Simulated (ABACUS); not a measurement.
Wanted: the native input for an ABACUS 3.10.1 run.

```yaml
Task: band structure
Functional: PBE
Potentials_or_basis: PseudoDojo NC SR 0.5 PBE stringent
Cutoff: 1687 eV
Density_cutoff: 6748 eV
Basis: DZP LCAO (the cutoffs set its grid)
Occupations: fermi-dirac, width 0.05 eV
Spin: no spin polarisation
Orbital_files: Ge Ge_confined-atom_7au_3s3p2d.orb, Mg Mg_confined-atom_8au_3s2p1d.orb
Radial_cutoff_of_the_potentials_pseudo_rcut: 10 bohr
Density: read from an earlier self-consistent run
Path: G-X-W-K-G-L-U-W-L-K, U-X
Points_for_each_segment_of_the_path: 10
SCF_threshold_on_the_density: 1e-07
Max_SCF_steps: 100
Eigensolver: genelpa
Mixing: broyden
Mixing_share: 0.7
Symmetry_key: -1
Bands: 32
```

Crystal: Mg2Ge.

```
CELL_PARAMETERS angstrom
0.00000 3.18900 3.18900
3.18900 0.00000 3.18900
3.18900 3.18900 0.00000
ATOMIC_POSITIONS crystal
Ge 0.00000 0.00000 0.00000
Mg 0.75000 0.75000 0.75000
Mg 0.25000 0.25000 0.25000
```

The input as run:

INPUT

```
INPUT_PARAMETERS
suffix              Mg2Ge
calculation         nscf
basis_type          lcao
pseudo_dir          ./
orbital_dir         ./
symmetry            -1
dft_functional      pbe
ecutwfc             124.0
pseudo_rcut         10
nspin               1
nbands              32
ks_solver           genelpa
smearing_method     fd
smearing_sigma      0.00367493
scf_thr             1e-07
scf_nmax            100
mixing_type         broyden
mixing_beta         0.7
init_chg            file
out_band            1
```

STRU

```
ATOMIC_SPECIES
Ge 72.6300 Ge.upf
Mg 24.3050 Mg.upf

NUMERICAL_ORBITAL
Ge_confined-atom_7au_3s3p2d.orb
Mg_confined-atom_8au_3s2p1d.orb

LATTICE_CONSTANT
1.8897261246

LATTICE_VECTORS
0.0000000000 3.1890000000 3.1890000000
3.1890000000 0.0000000000 3.1890000000
3.1890000000 3.1890000000 0.0000000000

ATOMIC_POSITIONS
Direct

Ge
0.0
1
0.0000000000 0.0000000000 0.0000000000 1 1 1

Mg
0.0
2
0.7500000000 0.7500000000 0.7500000000 1 1 1
0.2500000000 0.2500000000 0.2500000000 1 1 1
```

KPT

```
K_POINTS
12
Line
0.00000000 0.00000000 0.00000000 10 // G
0.50000000 0.00000000 0.50000000 10 // X
0.50000000 0.25000000 0.75000000 10 // W
0.37500000 0.37500000 0.75000000 10 // K
0.00000000 0.00000000 0.00000000 10 // G
0.50000000 0.50000000 0.50000000 10 // L
0.62500000 0.25000000 0.62500000 10 // U
0.50000000 0.25000000 0.75000000 10 // W
0.50000000 0.50000000 0.50000000 10 // L
0.37500000 0.37500000 0.75000000 1 // K
0.62500000 0.25000000 0.62500000 10 // U
0.50000000 0.00000000 0.50000000 1 // X
```

Potentials or basis: PseudoDojo NC SR 0.5 PBE stringent, DZP LCAO (the cutoffs set its grid).

Run with:

```sh
$ OMP_NUM_THREADS=1 mpirun -np 4 abacus > log
```

It gave:

| Quantity | Value |
| --- | --- |
| Band gap along the path | 0.47 eV, indirect (least direct gap 1.14 eV) |

Caveat: the atomic orbitals were generated for these runs and aren't a published set; the density is read from an earlier self-consistent run, whose mesh may be coarse; the basis of atomic orbitals isn't converged, which shifts pressures, moduli and gaps.

Run time: 2.3 s on 4 MPI ranks on AMD EPYC 7R43 64-Core Processor (Zen 3) (shared host), peak memory 0.52 GiB a rank.
